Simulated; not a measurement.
ThSb$_{2}$: frozen-core PAW against all-electron methods

```yaml
crystal:
  lattice:
    - [4.35300, 0.00000, 0.00000]
    - [0.00000, 4.35300, 0.00000]
    - [0.00000, 0.00000, 9.17200]
  atoms:
    - { symbol: Th, position: [0.00000, 0.50000, 0.27500] }
    - { symbol: Th, position: [0.50000, 0.00000, 0.72500] }
    - { symbol: Sb, position: [0.00000, 0.00000, 0.00000] }
    - { symbol: Sb, position: [0.50000, 0.50000, 0.00000] }
    - { symbol: Sb, position: [0.00000, 0.50000, 0.63700] }
    - { symbol: Sb, position: [0.50000, 0.00000, 0.36300] }
```

Atoms are numbered in the order listed.

The cell is COD entry 2310577, as deposited and not checked against the literature; nothing was relaxed.

Spin–orbit coupling is left out, though it moves levels of the heavy atoms by tenths of an eV or more.

All numbers are computed: DFT, PBE, PAW with the program's default frozen-core files, scalar-relativistic; DFT, PBE, all-electron PAW with datasets made for the crystal, scalar-relativistic; DFT, PBE, all-electron LAPW, scalar-relativistic.

For PAW: a Γ-centred 8×8×4 k mesh, Fermi–Dirac smearing of 0.05 eV, cutoff 420 eV, no spin polarisation. The crystal-made all-electron datasets (AE datasets) take a cutoff of 280 eV at this cell. LAPW targets a basis error of 1 meV/atom. The runs share mesh, smearing and spin set-up. Plane-wave (PAW) pressures include the program's estimate of the Pulay term.

Stress and pressure are positive in compression.

Levels count from the Fermi level.

```json
{"quantity": "pressure (GPa)", "PAW": "2.43", "AE datasets": "2.46", "LAPW": "2.46"}
{"quantity": "stress xx (GPa)", "PAW": "3.27", "AE datasets": "3.30", "LAPW": "3.30"}
{"quantity": "stress zz (GPa)", "PAW": "0.74", "AE datasets": "0.77", "LAPW": "0.77"}
{"quantity": "force on Th1, z (eV/Å)", "PAW": "0.047", "AE datasets": "0.046", "LAPW": "0.046"}
{"quantity": "force on Sb5, z (eV/Å)", "PAW": "-0.190", "AE datasets": "-0.191", "LAPW": "-0.191"}
{"quantity": "highest filled level at Z (eV)", "PAW": "-0.636", "AE datasets": "-0.636", "LAPW": "-0.636"}
{"quantity": "lowest empty level at Z (eV)", "PAW": "0.078", "AE datasets": "0.078", "LAPW": "0.078"}
{"quantity": "highest filled level at X (eV)", "PAW": "-0.452", "AE datasets": "-0.451", "LAPW": "-0.451"}
{"quantity": "lowest empty level at X (eV)", "PAW": "1.729", "AE datasets": "1.734", "LAPW": "1.734"}
{"quantity": "highest filled level at Γ (eV)", "PAW": "-0.020", "AE datasets": "-0.020", "LAPW": "-0.020"}
{"quantity": "lowest empty level at Γ (eV)", "PAW": "0.579", "AE datasets": "0.579", "LAPW": "0.579"}
```

PAW's pressure differs from the LAPW value by -0.03 GPa. Datasets made for the crystal and LAPW share parts of one code, so their agreement isn't an independent check.

Timing: 3 timed runs behind this (inputs of 6 atoms) took 47 s to 3 min of wall time each, on 2 threads (processor not recorded). The program was a development build.
